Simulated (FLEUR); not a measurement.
# Sr3SnO (Pm-3m) in FLEUR: a series of runs

Runs on Sr3SnO. Level: PBE. Tasks: band structure, equation of state.

Program: FLEUR MaX-R8.1 (later development tree). These are calculated values, not measurements. Logs are shortened: lines on timing, memory, paths and dates and some standing lists are left out, and cuts for length are marked.

## (1) Starting point

Symmetry: Pm-3m, No. 221, cubic system. The conventional cell has a = 5.120 Å, b = 5.120 Å, c = 5.120 Å, α = 90.00°, β = 90.00°, γ = 90.00°. Sn (site symmetry m-3m) has 12 Sr at 3.62 Å as nearest neighbours. Sr (site symmetry 4/mmm) is surrounded by 2 O at 2.56 Å. O (site symmetry m-3m) has 6 Sr at 2.56 Å as nearest neighbours.

## (2) Band structure, PBE

The input, inp.xml:

```xml
<?xml version="1.0" encoding="UTF-8" standalone="no"?>
<fleurInput fleurInputVersion="0.39">
   <comment>
      Sr3SnO                                                                                              
   </comment>
   <calculationSetup>
      <cutoffs Kmax="3.5" Gmax="17.5" GmaxXC="17.5" numbands="0"/>
      <scfLoop itmax="60" minDistance="0.00001" maxIterBroyd="15" imix="Anderson" alpha="0.05" precondParam="0.0" spinf="2.0" sdNocoIR="T"/>
      <coreElectrons ctail="T" frcor="F" kcrel="0" coretail_lmax="0"/>
      <xcFunctional name="pbe" relativisticCorrections="F"/>
      <magnetism jspins="1"/>
      <soc l_soc="F" theta="0.0" phi="0.0" spav="F"/>
      <expertModes spex="0" secvar="F"/>
      <geometryOptimization l_f="F" forcealpha="1.0" forcemix="BFGS" epsdisp="0.00001" epsforce="0.00001"/>
      <ldaU l_linMix="F" mixParam="0.05" spinf="1.0"/>
   </calculationSetup>
   <cell>
      <bzIntegration valenceElectrons="58.0" mode="hist" fermiSmearingEnergy="0.00183747">
         <kPointListSelection listName="default-1"/>
         <!-- k-points included here -->
         <xi:include xmlns:xi="http://www.w3.org/2001/XInclude" href="kpts.xml"> </xi:include>
      </bzIntegration>
      <!-- symmetry operations included here -->
      <xi:include xmlns:xi="http://www.w3.org/2001/XInclude" href="sym.xml"> </xi:include>
      <bulkLattice scale="1.0">
[... 51 lines left out ...]
      </species>
   </atomSpecies>
   <atomGroups>
      <atomGroup species="Tin (Sn)">
         <relPos label="                   1">.0000000000 .0000000000 .0000000000</relPos>
         <force calculate="T" relaxXYZ="TTT"/>
      </atomGroup>
      <atomGroup species="Strontium (Sr)">
         <relPos label="                   2">1.000/2.000 1.000/2.000 .0000000000</relPos>
         <relPos label="                   3">1.000/2.000 .0000000000 1.000/2.000</relPos>
         <relPos label="                   4">.0000000000 1.000/2.000 1.000/2.000</relPos>
         <force calculate="T" relaxXYZ="TTT"/>
      </atomGroup>
      <atomGroup species="Oxygen (O)">
         <relPos label="                   5">1.000/2.000 1.000/2.000 1.000/2.000</relPos>
         <force calculate="T" relaxXYZ="TTT"/>
      </atomGroup>
   </atomGroups>
   <output dos="F" band="F" slice="F">
      <checks vchk="F" cdinf="F"/>
      <bandDOS minEnergy="-.5*Htr" maxEnergy="0.5*Htr" sigma="0.015" storeEVData="T"/>
      <vacuumDOS vacdos="F" integ="F" star="F" nstars="0" locx1="0.0" locy1="0.0" locx2="0.0" locy2="0.0" nstm="0" tworkf="0.0"/>
      <unfoldingBand unfoldBand="F" supercellX="1" supercellY="1" supercellZ="1"/>
      <plotting iplot="0" polar="F">
         <plot TwoD="T" vec1="  1.0  0.0  0.0" vec2="  0.0  1.0  0.0" vec3="  0.0  0.0  1.0" zero="  0.0  0.0  0.0" file="plot"/>
      </plotting>
      <chargeDensitySlicing numkpt="0" minEigenval="0.0" maxEigenval="0.0" nnne="0" pallst="F"/>
      <specialOutput eonly="F"/>
      <moessbauerParams electricFieldGradient="T" isomerShift="T" coreHyperfine="T" valenceHyperfine="T"/>
      <magneticCircularDichroism mcd="F" energyLo="-10.0" energyUp="0.0"/>
   </output>
  <!-- We include the file relax.xml here to enable relaxations (see documentation) -->
  <xi:include xmlns:xi="http://www.w3.org/2001/XInclude" href="relax.xml"> <xi:fallback/> </xi:include>
</fleurInput>
```

The input, crystal.txt:

```
Sr3SnO
&input cartesian=F /
5.1200000000  0.0000000000  0.0000000000
0.0000000000  5.1200000000  0.0000000000
0.0000000000  0.0000000000  5.1200000000
1.8897261246
1.0 1.0 1.0

5
50 0.0000000000  0.0000000000  0.0000000000
38 0.5000000000  0.5000000000  0.0000000000
38 0.5000000000  0.0000000000  0.5000000000
38 0.0000000000  0.5000000000  0.5000000000
8 0.5000000000  0.5000000000  0.5000000000

&kpt div1=5 div2=5 div3=5 gamma=T /
```

The input, inp.xml (bands):

```
<?xml version="1.0" encoding="UTF-8" standalone="no"?>
<fleurInput fleurInputVersion="0.39">
   <comment>
      Sr3SnO                                                                                              
   </comment>
   <calculationSetup>
      <cutoffs Kmax="3.5" Gmax="17.5" GmaxXC="17.5" numbands="0"/>
      <scfLoop itmax="60" minDistance="0.00001" maxIterBroyd="15" imix="Anderson" alpha="0.05" precondParam="0.0" spinf="2.0" sdNocoIR="T"/>
      <coreElectrons ctail="T" frcor="F" kcrel="0" coretail_lmax="0"/>
      <xcFunctional name="pbe" relativisticCorrections="F"/>
      <magnetism jspins="1"/>
      <soc l_soc="F" theta="0.0" phi="0.0" spav="F"/>
      <expertModes spex="0" secvar="F"/>
      <geometryOptimization l_f="F" forcealpha="1.0" forcemix="BFGS" epsdisp="0.00001" epsforce="0.00001"/>
      <ldaU l_linMix="F" mixParam="0.05" spinf="1.0"/>
   </calculationSetup>
   <cell>
      <bzIntegration valenceElectrons="58.0" mode="hist" fermiSmearingEnergy="0.00183747">
         <kPointListSelection listName="path-1"/>
         <!-- k-points included here -->
         <xi:include xmlns:xi="http://www.w3.org/2001/XInclude" href="kpts.xml"> </xi:include>
      </bzIntegration>
      <!-- symmetry operations included here -->
[... 52 lines left out ...]
         <lo type="SCLO" l="2" n="3" eDeriv="2"/>
      </species>
   </atomSpecies>
   <atomGroups>
      <atomGroup species="Tin (Sn)">
         <relPos label="                   1">.0000000000 .0000000000 .0000000000</relPos>
         <force calculate="T" relaxXYZ="TTT"/>
      </atomGroup>
      <atomGroup species="Strontium (Sr)">
         <relPos label="                   2">1.000/2.000 1.000/2.000 .0000000000</relPos>
         <relPos label="                   3">1.000/2.000 .0000000000 1.000/2.000</relPos>
         <relPos label="                   4">.0000000000 1.000/2.000 1.000/2.000</relPos>
         <force calculate="T" relaxXYZ="TTT"/>
      </atomGroup>
      <atomGroup species="Oxygen (O)">
         <relPos label="                   5">1.000/2.000 1.000/2.000 1.000/2.000</relPos>
         <force calculate="T" relaxXYZ="TTT"/>
      </atomGroup>
   </atomGroups>
   <output dos="F" band="T" slice="F">
      <checks vchk="F" cdinf="F"/>
      <bandDOS minEnergy="-.5*Htr" maxEnergy="0.5*Htr" sigma="0.015" storeEVData="T"/>
      <vacuumDOS vacdos="F" integ="F" star="F" nstars="0" locx1="0.0" locy1="0.0" locx2="0.0" locy2="0.0" nstm="0" tworkf="0.0"/>
      <unfoldingBand unfoldBand="F" supercellX="1" supercellY="1" supercellZ="1"/>
      <plotting iplot="0" polar="F">
         <plot TwoD="T" vec1="  1.0  0.0  0.0" vec2="  0.0  1.0  0.0" vec3="  0.0  0.0  1.0" zero="  0.0  0.0  0.0" file="plot"/>
      </plotting>
      <chargeDensitySlicing numkpt="0" minEigenval="0.0" maxEigenval="0.0" nnne="0" pallst="F"/>
      <specialOutput eonly="F"/>
      <moessbauerParams electricFieldGradient="T" isomerShift="T" coreHyperfine="T" valenceHyperfine="T"/>
      <magneticCircularDichroism mcd="F" energyLo="-10.0" energyUp="0.0"/>
   </output>
  <!-- We include the file relax.xml here to enable relaxations (see documentation) -->
  <xi:include xmlns:xi="http://www.w3.org/2001/XInclude" href="relax.xml"> <xi:fallback/> </xi:include>
</fleurInput>
```

Potentials or basis: all-electron, FLAPW.

Started as:

```console
$ inpgen -f crystal.txt -profile veryFastHighL
$ # inp.xml edited to the form shown
$ fleur_MPI
$ fleur_MPI   # second run, on inp.xml (bands)
```

What it wrote:

```text
Welcome to FLEUR        (www.flapw.de)
      MaX-Release 8.1          (www.max-centre.eu)

 ========== k-point set info ==========
 Selected k-point list: default-1
 k-point list type: mesh
 5 x 5 x 5
 Number of k points: 10

 ------------Calculation Setup---------------------------
 Number of MPI-tasks      :            1
 Number of PE/node        :            1
 Number of OMP-threads    :            1
 Most efficient MPI parallelization for:
           1           2           5          10
 Additional eigenvalue parallelization possible
 Number of basis functions:          866
 Approximate size of matrices (H+S) per k-point:         0.011 GB
 --------------------------------------------------------
 Iteration:     1   Distance:      11.64546611 me/bohr^3
 Iteration:     2   Distance:       9.67606438 me/bohr^3
 Iteration:     3   Distance:       3.58805140 me/bohr^3
 Iteration:     4   Distance:       5.53257716 me/bohr^3
 Iteration:     5   Distance:       0.63401888 me/bohr^3
 Iteration:     6   Distance:       0.48112317 me/bohr^3
 Iteration:     7   Distance:       0.44565488 me/bohr^3
 Iteration:     8   Distance:       0.12403504 me/bohr^3
 Iteration:     9   Distance:       0.14496903 me/bohr^3
 Iteration:    10   Distance:       0.02600227 me/bohr^3
 Iteration:    11   Distance:       0.03863965 me/bohr^3
 Iteration:    12   Distance:       0.00643134 me/bohr^3
 Iteration:    13   Distance:       0.00416426 me/bohr^3
 Iteration:    14   Distance:       0.00144151 me/bohr^3
 Iteration:    15   Distance:       0.00011317 me/bohr^3
 Iteration:    16   Distance:       0.00009906 me/bohr^3
 Iteration:    17   Distance:       0.00005598 me/bohr^3
 Iteration:    18   Distance:       0.00001893 me/bohr^3
 Iteration:    19   Distance:       0.00000473 me/bohr^3

 ********************************************************************
 Run finished successfully
 Stop message:
   all done
 ********************************************************************
```

Wall time 1.7 min (1 thread of Arm Neoverse V1, shared host); peak memory 0.11 GiB.

What came out:

| Quantity | Value |
| --- | --- |
| Free energy | -429779.4423 eV |
| Band gap along the path | none (metal or under the smearing width) |
| Valence electrons inside the program's atomic spheres | Sn 20.35; Sr 7.82; O 6.13 (radii Sn 2.66, Sr 2.47, O 2.01 bohr) |

Levels at the corners of the path, in eV from the Fermi level:
| point | band 27 | band 28 | band 29 | band 30 | band 31 | band 32 |
| --- | --- | --- | --- | --- | --- | --- |
| Γ | -0.19 | -0.19 | 0.06 | 0.06 | 0.06 | 0.58 |
| X | -2.94 | -0.87 | -0.87 | 1.09 | 1.10 | 2.25 |
| M | -2.02 | -2.02 | -1.17 | 1.60 | 2.23 | 2.23 |
| Γ | -0.19 | -0.19 | 0.06 | 0.06 | 0.06 | 0.58 |
| R | -1.09 | -1.09 | -1.09 | 0.86 | 0.86 | 0.86 |
| X | -2.94 | -0.87 | -0.87 | 1.09 | 1.10 | 2.25 |
| M | -2.02 | -2.02 | -1.17 | 1.60 | 2.23 | 2.23 |
| R | -1.09 | -1.09 | -1.09 | 0.86 | 0.86 | 0.86 |

Core levels (eV from the Fermi level):
| atom | levels |
| --- | --- |
| 1 Sn | 1s1/2 -28990.3, 2s1/2 -4370.8, 2p1/2 -4082.2, 2p3/2 -3851.6, 3s1/2 -839.2, 3p1/2 -722.0, 3p3/2 -679.9, 3d3/2 -472.9, 3d5/2 -464.2 |
| 2 Sr | 1s1/2 -15925.9, 2s1/2 -2151.6, 2p1/2 -1957.6, 2p3/2 -1889.2, 3s1/2 -328.4, 3p1/2 -258.0, 3p3/2 -247.5, 3d3/2 -123.8, 3d5/2 -122.0 |
| 3 Sr | 1s1/2 -15925.9, 2s1/2 -2151.6, 2p1/2 -1957.6, 2p3/2 -1889.2, 3s1/2 -328.4, 3p1/2 -258.0, 3p3/2 -247.5, 3d3/2 -123.8, 3d5/2 -122.0 |
| 4 Sr | 1s1/2 -15925.9, 2s1/2 -2151.6, 2p1/2 -1957.6, 2p3/2 -1889.2, 3s1/2 -328.4, 3p1/2 -258.0, 3p3/2 -247.5, 3d3/2 -123.8, 3d5/2 -122.0 |
| 5 O | 1s1/2 -506.4 |

Caveat: spin-orbit coupling is left out, which moves the levels of the heavy elements.

## (3) Equation of state, PBE, 25.23 Å³/atom (volume scaled by 0.94)

Changes to inp.xml since step 2:

```diff
@@ -24,3 +24,3 @@
       <xi:include xmlns:xi="http://www.w3.org/2001/XInclude" href="sym.xml"> </xi:include>
-      <bulkLattice scale="1.0">
+      <bulkLattice scale="0.9795861087">
          <bravaisMatrix>
@@ -50,3 +50,3 @@
       <species name="Strontium (Sr)" element="Sr" atomicNumber="38">
-         <mtSphere radius="2.47" gridPoints="817" logIncrement="0.015"/>
+         <mtSphere radius="2.4" gridPoints="817" logIncrement="0.015"/>
          <atomicCutoffs lmax="9" lnonsphr="7"/>
@@ -64,3 +64,3 @@
       <species name="Oxygen (O)" element="O" atomicNumber="8">
-         <mtSphere radius="2.01" gridPoints="665" logIncrement="0.016"/>
+         <mtSphere radius="1.95" gridPoints="665" logIncrement="0.016"/>
          <atomicCutoffs lmax="7" lnonsphr="5"/>
```

Potentials or basis: all-electron, FLAPW.

Started as:

```console
$ inpgen -f crystal.txt -profile veryFastHighL
$ # inp.xml edited to the form shown
$ fleur_MPI
```

It took 81 s on 1 thread of Arm Neoverse V1, shared host; peak memory 0.11 GiB.

Results (log left out):

* Free energy: -429779.2574 eV
* Band gap on the k mesh: none (metal or under the smearing width)
* Valence electrons inside the program's atomic spheres: Sn 20.40; Sr 7.73; O 6.04 (radii Sn 2.66, Sr 2.4, O 1.95 bohr)

Caveat: the plane-wave cutoff is short for the semicore states, which can make moduli rough.

## (4) Equation of state, PBE, 25.77 Å³/atom (volume scaled by 0.96)

Changes to inp.xml since step 3:

```diff
@@ -24,3 +24,3 @@
       <xi:include xmlns:xi="http://www.w3.org/2001/XInclude" href="sym.xml"> </xi:include>
-      <bulkLattice scale="0.9795861087">
+      <bulkLattice scale="0.9864848297">
          <bravaisMatrix>
```

Started as:

```console
$ inpgen -f crystal.txt -profile veryFastHighL
$ # inp.xml edited to the form shown
$ fleur_MPI
```

Run time: 83 s. Hardware: 1 thread of Arm Neoverse V1, shared host; peak memory 0.11 GiB.

It converged, with:

* Free energy: -429779.3307 eV
* Band gap on the k mesh: none (metal or under the smearing width)
* Valence electrons inside the program's atomic spheres: Sn 20.38; Sr 7.72; O 6.03 (radii Sn 2.66, Sr 2.4, O 1.95 bohr)

Caveat: the plane-wave cutoff is short for the semicore states, which can make moduli rough.

## (5) Equation of state, PBE, 26.84 Å³/atom

Changes to inp.xml since step 4:

```diff
@@ -24,3 +24,3 @@
       <xi:include xmlns:xi="http://www.w3.org/2001/XInclude" href="sym.xml"> </xi:include>
-      <bulkLattice scale="0.9864848297">
+      <bulkLattice scale="1.0000000000">
          <bravaisMatrix>
```

Started as:

```console
$ inpgen -f crystal.txt -profile veryFastHighL
$ # inp.xml edited to the form shown
$ fleur_MPI
```

Wall time 87 s (1 thread of Arm Neoverse V1, shared host); peak memory 0.11 GiB.

Results (log left out):

| Quantity | Value |
| --- | --- |
| Free energy | -429779.4147 eV |
| Band gap on the k mesh | none (metal or under the smearing width) |
| Valence electrons inside the program's atomic spheres | Sn 20.35; Sr 7.70; O 6.00 (radii Sn 2.66, Sr 2.4, O 1.95 bohr) |

Caveat: the plane-wave cutoff is short for the semicore states, which can make moduli rough.

## (6) Equation of state, PBE, 27.92 Å³/atom (volume scaled by 1.04)

Changes to inp.xml since step 5:

```diff
@@ -24,3 +24,3 @@
       <xi:include xmlns:xi="http://www.w3.org/2001/XInclude" href="sym.xml"> </xi:include>
-      <bulkLattice scale="1.0000000000">
+      <bulkLattice scale="1.0131594038">
          <bravaisMatrix>
```

Potentials or basis: all-electron, FLAPW.

Started as:

```console
$ inpgen -f crystal.txt -profile veryFastHighL
$ # inp.xml edited to the form shown
$ fleur_MPI
```

It took 96 s on 1 thread of Arm Neoverse V1, shared host; peak memory 0.11 GiB.

Results (log left out):

| Property | Result |
| --- | --- |
| Free energy | -429779.4306 eV |
| Band gap on the k mesh | none (metal or under the smearing width) |
| Valence electrons inside the program's atomic spheres | Sn 20.32; Sr 7.69; O 5.98 (radii Sn 2.66, Sr 2.4, O 1.95 bohr) |

Caveat: the plane-wave cutoff is short for the semicore states, which can make moduli rough.

## (7) Equation of state, PBE, 28.45 Å³/atom (volume scaled by 1.06)

Changes to inp.xml since step 6:

```diff
@@ -24,3 +24,3 @@
       <xi:include xmlns:xi="http://www.w3.org/2001/XInclude" href="sym.xml"> </xi:include>
-      <bulkLattice scale="1.0131594038">
+      <bulkLattice scale="1.0196128224">
          <bravaisMatrix>
```

Started as:

```console
$ inpgen -f crystal.txt -profile veryFastHighL
$ # inp.xml edited to the form shown
$ fleur_MPI
```

Wall time 98 s (1 thread of Arm Neoverse V1, shared host); peak memory 0.11 GiB.

Results (log left out):

```yaml
Free_energy: -429779.4171 eV
Band_gap_on_the_k_mesh: none (metal or under the smearing width)
Valence_electrons_inside_the_program's_atomic_spheres: Sn 20.30; Sr 7.68; O 5.96 (radii Sn 2.66, Sr 2.4, O 1.95 bohr)
```

Caveat: the plane-wave cutoff is short for the semicore states, which can make moduli rough.

## (8) Equation of state, PBE

This step only gathers the single runs of the series.

What came out:

- Equilibrium volume: 27.66 Å³/atom
- Bulk modulus: 44 GPa

Energy against volume, from the lowest point:
```
volume (Å³/atom)  energy (meV/atom)
          25.233              34.64
          25.770              19.97
          26.844               3.17
          27.917               0.00
          28.454               2.69
```

Caveat: the plane-wave cutoff is short for the semicore states, which can make moduli rough.
